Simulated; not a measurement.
**Al₂O₃ (R-3), one atom moved along a line**

Theory: DFT LDA, scalar-relativistic, plane waves, PAW. The runs took a 420 eV cutoff, a Γ-centred 6×6×6 mesh and Gaussian smearing (0.05 eV). No spin polarisation. Energies are free energies at this smearing, counted from the undisturbed cell; pressure is positive in compression.

The starting cell (relaxed at this level; this form isn't the usual structure):

```
Al O
1.0
     2.38566    1.37736    4.43090
    -2.38566    1.37736    4.43090
     0.00000   -2.75473    4.43090
Al O
4 6
Cartesian
  0.0000 0.0000 0.0000
  0.0000 0.0000 6.6464
  0.0000 0.0000 9.2207
  0.0000 0.0000 4.0720
  0.6843 -1.2913 5.4281
  1.4604 -0.0530 7.8646
  -0.7761 -1.2383 7.8646
  0.7761 1.2383 5.4281
  -1.4604 0.0530 5.4281
  -0.6843 1.2913 7.8646
```

Atom 5 (O) is moved by x along the Cartesian unit vector (0.000, 0.000, 1.000); the cell and all other atoms stay fixed.

| x (Å) | ΔE (meV/cell) | force along x on the moved atoms (eV/Å) | pressure (GPa) | gap on the mesh (eV) |
| --- | --- | --- | --- | --- |
| -0.2000 | 328.7 | 3.34 | 3.5 | 6.05 |
| -0.1333 | 144.6 | 2.19 | 2.1 | 6.13 |
| -0.0667 | 35.8 | ? | ? | 6.17 |
| 0.0000 | 0.0 | 0.00 | 0.0 | 6.18 |
| 0.0333 | ? | ? | -0.4 | 6.16 |
| 0.0667 | 35.1 | -1.05 | -0.7 | 6.14 |
| 0.1000 | 78.4 | -1.55 | -0.9 | 6.10 |
| 0.1333 | 138.5 | -2.05 | -1.1 | 6.05 |
| 0.1667 | ? | -2.55 | ? | 6.00 |
| 0.2000 | 308.3 | -3.03 | -1.3 | 5.94 |

(1) Give the withheld values.

Answers

(1) force along x on the moved atoms (eV/Å) at x (Å) = -0.0667: 1.08; pressure (GPa) at x (Å) = -0.0667: 0.9; ΔE (meV/cell) at x (Å) = 0.0333: 8.8; force along x on the moved atoms (eV/Å) at x (Å) = 0.0333: -0.53; ΔE (meV/cell) at x (Å) = 0.1667: 215.4; pressure (GPa) at x (Å) = 0.1667: -1.2.

Time and hardware: 10 of the runs behind this (LDA single point; inputs of 10 atoms) needed 2.8 to 13 s of wall time each (median 13 s), on 2 threads of AMD EPYC 7R43 (Zen 3) or virtual AMD Turin (Zen 5). Launch command: `dft run input.yaml --threads 2 --pin off --max-ram 5120MiB --backend cpu --events-out ev --progress --plain --runs-dir out`. The hosts were shared, and the program was a development build.
